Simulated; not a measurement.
SrAgBi single point

input.yaml

```yaml
crystal:
  lattice:
    - [4.877213, 0.0, 0.0]
    - [-2.438606, 4.22379, 0.0]
    - [0.0, 0.0, 8.482109]
  atoms:
    - { symbol: Sr, position: [0.0, 0.0, 0.0] }
    - { symbol: Sr, position: [0.0, 0.0, 0.5] }
    - { symbol: Ag, position: [0.3333, 0.6667, 0.25] }
    - { symbol: Ag, position: [0.6666, 0.3333, 0.75] }
    - { symbol: Bi, position: [0.3333, 0.6667, 0.75] }
    - { symbol: Bi, position: [0.6666, 0.3333, 0.25] }
  symmetry: { tolerance: 0.0003 }
kpoints:
  mp_grid: { grid: [6, 6, 3], shift: [0, 0, 0] }
  band_path:
    path:
      - [0.0, 0.0, 0.0]
      - [0.50000002, -2.0e-08, 0.0]
      - [0.33333334, 0.3333333, 0.0]
      - [0.0, 0.0, 0.0]
      - [0.0, 0.0, 0.5]
      - [0.50000002, -2.0e-08, 0.5]
      - [0.33333334, 0.3333333, 0.5]
      - [0.0, 0.0, 0.5]
      - [0.50000002, -2.0e-08, 0.5]
      - [0.50000002, -2.0e-08, 0.0]
      - [0.33333334, 0.3333333, 0.5]
    npoints: 6
magnetization:
  spin_polarized: false
scf:
  occupations: { method: methfessel_paxton, width: 0.1149 }
  lower_state_search: "off"
  max_iter: 200
hamiltonian:
  pseudopotentials: { kind: paw }
  xc: pbe
basis:
  ecutwfc: 420
  fft_grid_basis: typed
output:
  forces: true
  stress: true
  eigenvalues: true
  bader: true
  populations: true
  elf: true
  write_potential: true
  volumetric_format: npy
  dos:
    e_range: [-12, 8]
    de: 0.05
    projected: { site_lists: { Ag: [Ag], Bi: [Bi], Sr: [Sr] } }
checkpoint:
  read: saved_state
```

The saved state is an earlier solution for the same cell, perhaps on another mesh. 

Excerpt of what it printed:

```
Warning: the atoms were moved onto the symmetric positions of the space group found under crystal.symmetry.tolerance 3.0e-4 (fractional; no operation is sought that the atoms, as they stand in a round, miss by more than twice it, and no atom is moved by as much as it), and the run uses the moved positions.
Pseudopotentials: kind: paw
Pseudopotential: Sr, paw, valence charge 10, recommended cutoff 420 eV (normal), Sr.paw
Pseudopotential: Ag, paw, valence charge 19, recommended cutoff 420 eV (normal), Ag.paw
Pseudopotential: Bi, paw, valence charge 15, recommended cutoff 420 eV (normal), Bi.paw
Functional definition: PBE
  exchange = pbe_x(kappa = kappa, mu = beta*pi^2/3)
  correlation = pbe_c(beta = beta)
Crystal: 6 atoms, lattice volume = 174.734 Å³
Basis set: ecut = 420 eV, 3431 PW (Γ), exchange–correlation on 72×72×120 points (8 copies of the dense FFT grid, shifted against one another)
Bands: 53, of which v1, the nominal top of the filled ones, is band 44 counted from 1 (43 counted from 0)
Symmetry: 24 space group operations
Space group: P63/mmc (ITA 194), of the structure as read, at distance tolerance 1.7e-3 Å
k-points: 14 of 108
Initial density: read from a saved state, or passed on in memory by an earlier SCF of this step, an earlier step, the calling program or the single point that the run made first
Functional: x = pbe(κ = 0.804, μ = 0.2195), c = pbe(β = 0.0667)
SCF iter   1: F=—  Δρ=4.71e-4  dr2=7.58e-4
SCF iter   2: F=—  S|Δr|=    0.00e0  Δρ=2.66e-4  dr2=2.64e-4
SCF iter   3: F=—  S|Δr|=    0.00e0  Δρ=1.21e-4  dr2=2.91e-5
SCF iter   4: F=—  S|Δr|=    0.00e0  Δρ=5.12e-5  dr2=5.23e-6
SCF iter   5: F=—  S|Δr|=    0.00e0  Δρ=1.14e-5  dr2=3.20e-7
SCF iter   6: F=-47066.2589 eV  S|Δr|=    0.00e0  Δρ=2.01e-6  dr2=8.02e-9
Free energy (F): -47066.2589 eV
Harris-Foulkes:  -47066.2589 eV  (|F-HF|=1.75e-10)
Internal energy: -47066.2590 eV  (E = F + TS)
E sigma→0 (E₀):  -47066.2590 eV
Entropy (-TS):   0.0000 eV (0.015 meV/atom)
Fermi energy:    10.9973 eV
Step filling:    the computed levels leave a gap of 0.0101 eV = 0.1 smearing widths at the electron count; against every level under it full and every level over it empty, smearing changes F+E_penalty+E_count by -0.307 meV and its σ→0 estimate by -0.329 meV
--- Per-component energies (eV) ---
  E_band       = -1055.2025
  E_kinetic    = 2155.2132
  E_local      = -10934.0943  (includes V_loc(G=0)·N_el)
  E_nonlocal   = 1679.2380
  E_hartree    = 4303.2876
  E_xc         = -1018.7153
  E_vxc        = -1082.7615  (∫ρ·V_xc dr)
  E_paw        = -34522.1996  (= ΣΔE_a)
  E_vpaw       = -1479.3712  (= ΣTr[D̂ρ^β])
  E_aug_tail   = -0.0003  (compensation charges beyond the density's cutoff)
  E_ewald      = -8728.9883
  E_smearing   = 0.0000  (= −TS)
--- Stress (GPa, compression-positive) ---
        2.6002       0.0000       0.0000
        0.0000       2.6002       0.0000
        0.0000       0.0000       1.9727
  P = ⅓ Tr σ = 2.3911 GPa (23.911 kbar)
--- Löwdin populations: 6 sites ---
  site symbol       q [e]
     0     Sr      8.4845
     1     Sr      8.4845
     2     Ag     18.7099
     3     Ag     18.7099
     4     Bi     16.3868
     5     Bi     16.3868
  spilling = 0.0095 (of n_electrons = 88.0000)
```

Total energies depend on the potentials used, so only differences within one code and one set of settings carry meaning.

Origin: a database entry at a rescaled volume.

Time and hardware: the run behind this (6 atoms in its input) took 66 s (wall time) on one thread (processor not recorded). The program was a development build.
